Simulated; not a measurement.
GaP, one cell by several methods

```xyz
2
Lattice="0.0273 2.7389 2.7389 2.7389 0.0273 2.7389 2.7389 2.7389 0.0273" Properties=species:S:1:pos:R:3 pbc="T T T"
Ga    0.0000    0.0000    0.0000
P     4.1288    4.1288    4.1288
```

Atoms are numbered in the order listed.

The cell is COD entry 9008846, as deposited and not checked against the literature; nothing was relaxed. The listed cell was then made from it by scaling, straining or moving an atom.

Methods: DFT, PBE, PAW with the program's default frozen-core files, scalar-relativistic; DFT, PBE, all-electron LAPW, scalar-relativistic.

For PAW: a Γ-centred 10×10×10 k mesh, Fermi–Dirac smearing of 0.05 eV, cutoff 420 eV, no spin polarisation. LAPW targets a basis error of 0.5 meV/atom. The runs share mesh, smearing and spin set-up. Plane-wave (PAW) pressures include the program's estimate of the Pulay term.

Stress and pressure are positive in compression.

The change that made this cell: equal xy, yz and zx engineering shear strains of +1 %.

PAW results:

```csv
quantity,PAW
pressure (GPa),2.54
stress yz (GPa),-0.90
stress xz (GPa),-0.90
stress xy (GPa),-0.90
"force on Ga1, y (eV/Å)",-0.074
"force on P2, y (eV/Å)",0.074
band gap (eV),1.585
```

Problem. What does all-electron LAPW give for the same quantities?

Solution. 
| quantity | LAPW |
| --- | --- |
| pressure (GPa) | 2.52 |
| stress yz (GPa) | -0.89 |
| stress xz (GPa) | -0.89 |
| stress xy (GPa) | -0.89 |
| force on Ga1, y (eV/Å) | -0.074 |
| force on P2, y (eV/Å) | 0.074 |
| band gap (eV) | 1.587 |

Timing: of two timed runs behind this (inputs of 2 atoms), the shorter took 5 s of wall time and the longer 30 s, on one thread of Intel Xeon Platinum 8488C (Sapphire Rapids). Launch command: `dft run input.yaml --threads 1 --pin off --max-ram 3072MiB --backend cpu --events-out ev --progress --plain --runs-dir out`. The hosts were shared, so the times are rough. The program was a development build.
